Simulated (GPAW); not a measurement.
GaAs: single point with LDA

GaAs:

```
CELL_PARAMETERS angstrom
3.99359 0.00000 0.00000
-1.99680 3.45855 0.00000
0.00000 0.00000 6.58611
ATOMIC_POSITIONS crystal
As 0.66667 0.33333 0.87402
As 0.33333 0.66667 0.37402
Ga 0.66667 0.33333 0.49998
Ga 0.33333 0.66667 0.99998
```

Measurements of this composition are mostly on another form, of space group No. 216.

```json
{
  "Program": "GPAW 26.7.0",
  "Task": "single point",
  "Functional": "LDA",
  "Potentials or basis": "the program's PAW data sets (release 1.2.1) made for this functional",
  "Cutoff": "450 eV",
  "Basis": "pw",
  "k mesh": "6 × 6 × 4",
  "Occupations": "fermi-dirac, width 0.05 eV",
  "Spin": "no spin polarisation",
  "Maxiter": "120",
  "Convergence": "default"
}
```

```
Pressure               : -1.4 GPa
Largest force          : 0.009 eV/Å
Band gap on the k mesh : 0.31 eV, direct
```

Forces in eV/Å, atoms in the order of the input:
```
As   0.000  0.000 -0.005
As   0.000  0.000 -0.009
Ga   0.000  0.000  0.006
Ga   0.000  0.000  0.008
```

Stress tensor (GPa, compression positive):
```
-1.28  0.00  0.00
 0.00 -1.28  0.00
 0.00  0.00 -1.57
```

Levels at points of the mesh, in eV from the valence-band top:
| k point | band 4 | band 5 | band 6 | band 7 | band 8 | band 9 | band 10 | band 11 | band 12 | band 13 |
| --- | --- | --- | --- | --- | --- | --- | --- | --- | --- | --- |
| (0.00, 0.00, 0.00) | -1.25 | -1.25 | -0.19 | 0.00 | 0.00 | 0.31 | 0.59 | 3.46 | 3.46 | 3.83 |
| (0.00, 0.00, 0.50) | -4.33 | -0.71 | -0.71 | -0.71 | -0.71 | 1.33 | 1.33 | 4.28 | 4.28 | 4.28 |
| (0.50, 0.50, 0.00) | -5.89 | -4.13 | -2.72 | -2.45 | -1.22 | 1.22 | 2.21 | 3.72 | 4.54 | 5.50 |
| (0.50, 0.50, 0.50) | -6.77 | -2.22 | -2.22 | -2.10 | -2.10 | 1.18 | 1.18 | 2.86 | 2.86 | 6.80 |

Wall time 12 s on 1 thread of Arm Neoverse V2, with other jobs on the host, peak memory 0.16 GiB.

Caveat: the cutoff is short for stress and forces, so pressures can be off by a GPa or more. LDA gaps usually lie below the measured ones, often by a third to a half.
